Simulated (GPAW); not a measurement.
HfO2:

```
CELL_PARAMETERS angstrom
0.00000 2.55750 2.55750
2.55750 0.00000 2.55750
2.55750 2.55750 0.00000
ATOMIC_POSITIONS crystal
Hf 0.00000 0.00000 0.00000
O 0.75000 0.75000 0.75000
O 0.25000 0.25000 0.25000
```

Measurements of this composition are mostly on another form, of space group No. 14.

```yaml
Program: GPAW 26.7.0
Task: relaxation of cell and atoms
Functional: RPBE
Dispersion: D3(BJ)
Potentials_or_basis: the program's PAW data sets (release 1.2.1) made for this functional
Cutoff: 800 eV
Basis: pw
k_mesh: 9 × 9 × 9
Occupations: fermi-dirac, width 0.05 eV
Spin: no spin polarisation
```

At the start: pressure -19.0 GPa; volume 11.15 Å³/atom.

Question: How do energy, volume and symmetry change on relaxing?

Answer: Over 4 steps the energy falls by 50.6 meV/atom and the volume is 10.35 Å³/atom (-7.2 %); space group Fm-3m (No. 225, to 0.05 Å).

The path:
```
step  energy change (eV)  largest force (eV/Å)  pressure (GPa)  volume (Å³)
   1              0.0000                0.0000          -19.05        33.46
   2             -0.0661                0.0000          -14.85        32.83
   3             -0.1510                0.0000            1.62        30.86
   4             -0.1518                0.0000           -0.11        31.04
```

Final structure:
```xyz
3
Lattice="0.0000 2.4945 2.4945 2.4945 0.0000 2.4945 2.4945 2.4945 0.0000" Properties=species:S:1:pos:R:3 pbc="T T T"
Hf    0.0000    0.0000    0.0000
O     3.7417    3.7417    3.7417
O     1.2472    1.2472    1.2472
```

Caveat: the real-space grid changes only in steps as the cell moves.

The RPBE+D3(BJ) cell relaxation behind this (3 atoms in its input) took 68 s of wall time on one thread of Intel Xeon Platinum 8488C (Sapphire Rapids). The host was shared, so the time is rough.
